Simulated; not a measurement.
Debugging a frozen displacement of one atom of TiS2, space group P-3m1 (unnamed code's Python interface).

The script, `push_tis2.py`:
```python
'''Frozen displacement of one atom in TiS2.'''

from dataclasses import dataclass
import warnings

import dft as az
import numpy as np


@dataclass(frozen=True)
class Settings:
    k_spacing: float = 0.44
    occupations: str = 'Fixed'


cfg = Settings()

warnings.simplefilter('ignore', az.DeckWarning)

xtal = (
    az.Lattice.of((3.412, 0.0, 0.0), (-1.706, 2.95488, 0.0), (0.0, 0.0, 5.695))
    .atom('Ti', (0.0, 0.0, 0.0))
    .atom('S', (1 / 3, 2 / 3, 0.25))
    .atom('S', (2 / 3, 1 / 3, 0.75))
)

inverse = np.linalg.inv(np.array(xtal.lattice.vectors))
home = np.array(xtal.sites[1].position)
values = np.linspace(-0.02, 0.02, 5)
energies, pulls = [], []
for shift in values:
    moved = xtal.move(1, to=home + shift * inverse[1])
    setup = (
        moved.calculation()
        .functional(az.Functional.PBE)
        .kpoints(spacing=cfg.k_spacing)  # sampling of the Brillouin zone
        .occupations(cfg.occupations)  # no smearing
        .forces()  # minus the gradient of the free energy
    )
    data = setup.run().report
    energies.append(data['free_energy_ev'])
    pulls.append(data['forces_ev_ang'][1][1])

# the force is minus the slope of the free energy
print('shift (A)   dE (eV)   force along y (eV/A)')
for shift, e, f in zip(values, energies, pulls):
    print(f'{shift:8.3f} {e - energies[2]:10.5f} {f:12.4f}')
print(f'stiffness from energies {2 * np.polyfit(values, energies, 2)[0]:.3f}, from forces {-np.polyfit(values, pulls, 1)[0]:.3f} eV/A^2')
```

`python push_tis2.py` gives:
```text
RunWarning: iter 1: σ=0 fill of 12 bands saw a band overlap (occupied 7.8767 eV > unoccupied 7.8683 eV) — on an unconverged iterate often a transient of an unconverged empty band; one that stands at [...]
RunWarning: the bands overlap at the fill by count (12 filled at each k-point of a channel): the highest filled level, 7.900658 eV at k-index 0, stands 0.1101 eV over the lowest empty one, 7.790566 [...]
shift (A)   dE (eV)   force along y (eV/A)
  -0.020    0.00033       0.0345
  -0.010    0.00008       0.0165
   0.000    0.00000      -0.0000
   0.010    0.00008      -0.0158
   0.020    0.00032      -0.0316
stiffness from energies 1.628, from forces 1.643 eV/A^2
```
(Warnings from the package without file and line, shortened, repeats left out.)

No error stopped it. What is wrong with the input all the same?

The fault: fixed occupations, though the bands overlap at this level of theory. The correction:

```diff
--- before
+++ after
@@ -12,3 +12,4 @@
     k_spacing: float = 0.44
-    occupations: str = 'Fixed'
+    occupations: str = 'fermi_dirac'
+    sigma: float = 0.05
 
@@ -36,3 +37,3 @@
         .kpoints(spacing=cfg.k_spacing)  # sampling of the Brillouin zone
-        .occupations(cfg.occupations)  # no smearing
+        .occupations(cfg.occupations, width=cfg.sigma)  # smearing steadies the SCF of a metal
         .forces()  # minus the gradient of the free energy
```

After the fix:

```console
$ python push_tis2.py
shift (A)   dE (eV)   force along y (eV/A)
  -0.020    0.00060       0.0606
  -0.010    0.00015       0.0300
   0.000    0.00000      -0.0000
   0.010    0.00015      -0.0294
   0.020    0.00059      -0.0581
stiffness from energies 2.971, from forces 2.969 eV/A^2
```

Spin is left out of this run. The mesh is modest for a metal, so energies can be off by several to tens of meV an atom and pressures by half a GPa or more; differences at equal mesh fare better. In a metal a curvature from energy changes of a few meV or less hangs on mesh and smearing, in size and even in sign. The structure is a deposited one; some such entries were measured under pressure or heat, so a shift against it needn't be the functional's error alone. All periodic images of the atom move with it, so the curvature is one diagonal element of the zone-centre force constants and no normal mode; a positive value doesn't exclude soft modes in which several atoms move. Run time: 7.5 s on 1 thread of Arm Neoverse V2, with other jobs on the host, peak memory 0.39 GiB.

(Lines on the test bed's own set-up are left out of the output.)
